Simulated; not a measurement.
# B on an Al site in AlAs

Method: DFT PBE, scalar-relativistic, plane waves, PAW. (420 eV cutoff, 2×2×2 k-mesh, shifted by half a step, Gaussian smearing of 0.01 eV, collinear spin in charge +1, -1 alone)

Host crystal, relaxed:

```
Al As
1.0
     0.00000    2.86396    2.86396
     2.86396    0.00000    2.86396
     2.86396    2.86396    0.00000
Al As
1 1
Direct
  0.00000 0.00000 0.00000
  0.75000 0.75000 0.75000
```

Supercell of 32 atoms, rows in host cell vectors: 1 -3 1; 1 1 -3; 1 1 1. Atoms relax at the host's cell from a start displaced at random by 0.05 Å near the defect, so other minima may exist. The cell is small, so energies carry finite-size errors of tenths of an eV. The host's Kohn–Sham gap is 1.50 eV. Atoms are taken from and returned to the elements' standard states. Charged cells are corrected for image charges with the computed static dielectric tensor (mean 11.6) and aligned with the host's potential at far atoms (alignment terms reach 0.27 eV; the program doubts the alignment in some charges, where it is up to 0.27 eV). No band-filling term is added, and the Fermi level counts from the host's valence band top.

Defect: B on an Al site at (0.000, 0.000, 0.000) of the host cell.

Question: What is the formation energy of the neutral defect?

Answer: 2.05 eV.

Question: Does the neutral defect carry a moment, and how do its surroundings relax?

Answer: The neutral run had no spin polarisation, so a moment wasn't tested. The nearest neighbours before are 4 As at 2.48 Å; after relaxation the atoms near the site are 4 As at 2.19 Å; the largest move is 0.29 Å.

Question: Charges +1, 0, -1 were computed. Which is stable where in the gap?

Answer: Among the charges computed the stable one is 0 at the valence band top and stays so across the gap. In charge +1, -1 the extra carrier would gain by moving to a band edge of the host, so it isn't bound in the gap. In charge +1, -1 the cell has partly filled bands: a level of the defect may be part filled, the carrier may sit in the host's bands, or levels may cross between the k points, so transitions that involve it are doubtful. Levels between neighbouring charges: (+1/0) -0.39 eV, (0/-1) 1.95 eV.

Timing: 7 of the runs behind this took 0.82 s to 3.9 min of wall time each (median 16 s), on 1 to 8 threads of Arm Neoverse V1 or Arm Neoverse V2 (where recorded). Of these: PBE single point, 13 s on 4 threads; PBE relaxation (3 runs), 93 s to 3.9 min each on 4 threads. Launch command of the longest: `dft run input.yaml --threads 4 --pin off --max-ram 10240MiB --backend cpu --events-out ev --progress --plain --runs-dir out`. This isn't a like-for-like benchmark. Some machines were shared with other jobs. The program was a development build.
